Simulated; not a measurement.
The system is CuF2.

```
Cu F
1.0
    -1.86640    1.86640    5.96693
     1.86640   -1.86640    5.96693
     1.86640    1.86640   -5.96693
Cu F
1 2
Cartesian
  0.0000 0.0000 0.0000
  1.8664 0.0000 0.0000
  0.0000 1.8664 0.0000
```

The cell comes from a database or a generator and needn't be the stable form of this composition.

Base run:

| Property | Result |
| --- | --- |
| Program | unnamed code |
| Functional | PBEsol |
| Potentials or basis | built-in PAW |
| Cutoff | 420 eV |
| Density cutoff | 1680 eV |
| k mesh | 10 × 10 × 10 |
| Occupations | fermi-dirac, width 0.05 eV |
| Spin | no spin polarisation |
| Hubbard terms | Cu d U = 5 eV |

Its results: band gap on the k mesh none (metal or under the smearing width); pressure -0.7 GPa.

After a change of settings the same cell gave: band gap on the k mesh none (metal or under the smearing width); pressure -1.2 GPa. Which change was it?
A. functional from PBEsol to LDA; hubbard terms from Cu d U = 5 eV to none; hubbard projectors from ortho-atomic (the default) to none
B. hubbard terms from Cu d U = 5 eV to none; hubbard projectors from ortho-atomic (the default) to none
C. hubbard terms from Cu d U = 5 eV to Cu d U = 8 eV

B.

Caveats: an odd number of electrons without spin polarisation forces a metal; a magnetic or distorted state may lie lower; the run has no spin polarisation; the PAW data sets come from PBE, with cores solved anew for the run's functional, which leaves a small shift of forces and pressure; U without spin polarisation on a metal has little footing (some runs); semilocal functionals often make such compounds metallic where correlation or magnetic order opens a gap, which also shifts bond lengths (some runs).

Not every run made on this cell is shown here.

Timing: 11 timed runs behind this (inputs of 3 atoms) took 7.2 to 40 s of wall time each (median 29 s), on 2 threads of Arm Neoverse V1 or Intel Xeon at 2.5 GHz (Skylake/Cascade Lake). Of these: LDA band structure, 20 s; PBEsol band structure, 21 s; PBEsol+U band structure (7 runs), 27 to 32 s each. Launch command: `dft run input.yaml --threads 2 --pin off --max-ram 5632MiB --backend cpu --events-out ev --progress --plain --runs-dir out`. Each time covers all that its run computed. The hosts were shared, so the times are rough. The program was a development build.
